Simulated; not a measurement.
# Calculated electric field gradients for Al₂CdSe₄

The cell is a computed structure from the Materials Project (it need not be an observed phase), atoms as given.

Space group Fd-3m:1 (No. 227); a = 10.8444 Å.

| site | Wyckoff | site symmetry | x | y | z |
| --- | --- | --- | --- | --- | --- |
| Al | 16d | .-3m | 0.1250 | 0.1250 | 0.6250 |
| Cd | 8a | -43m | 0.7500 | 0.7500 | 0.2500 |
| Se | 32e | .3m | 0.6387 | 0.6387 | 0.8613 |

One atom of each set is listed; the run and its k-mesh use a cell of 14 atoms with edges of 7.67, 7.67, 7.67 Å.

Level of theory: DFT, r2SCAN, plane waves and PAW, scalar-relativistic, 500 eV cutoff, Γ-centred 5×5×5 k-points, Fermi–Dirac smearing 0.02 eV.

V_zz is the principal component of the electric field gradient with the largest magnitude, η = (V_xx − V_yy)/V_zz and C_Q = eQV_zz/h. ν_Q = 3|C_Q|/[2I(2I − 1)].

27Al: I = 5/2, Q = 146.6 mb. Quadrupole moments are those of Pyykkö's year-2017 table.

Task: Which values are expected at the nuclei?

Result: 

| site | atoms | first shell | C_Q (MHz) | η | ν_Q (MHz) |
| --- | --- | --- | --- | --- | --- |
| Al | 4 | 6 Se at 2.57 Å | -1.28 | 0.00 | 0.193 |

An axis of threefold or higher order runs through Al, so V_zz lies along it and η is zero.

Cd, Se have no stable isotope with a ground-state quadrupole moment in the table, so these sites are left out.

With these PAW files V_zz is typically within 2 to 3 % of all-electron values, but misses above 10 % occur on Al.

Timing: the run behind this (14 atoms in its input) needed 50 s (wall time) on one thread of Intel Xeon Platinum 8488C (Sapphire Rapids), with a peak memory of 1.7 GiB. Launch command: `dft run input.yaml --threads 1 --pin off --max-ram 2560MiB --backend cpu --events-out ev --progress --plain --runs-dir out`. The host was shared with other jobs. The program was a development build.
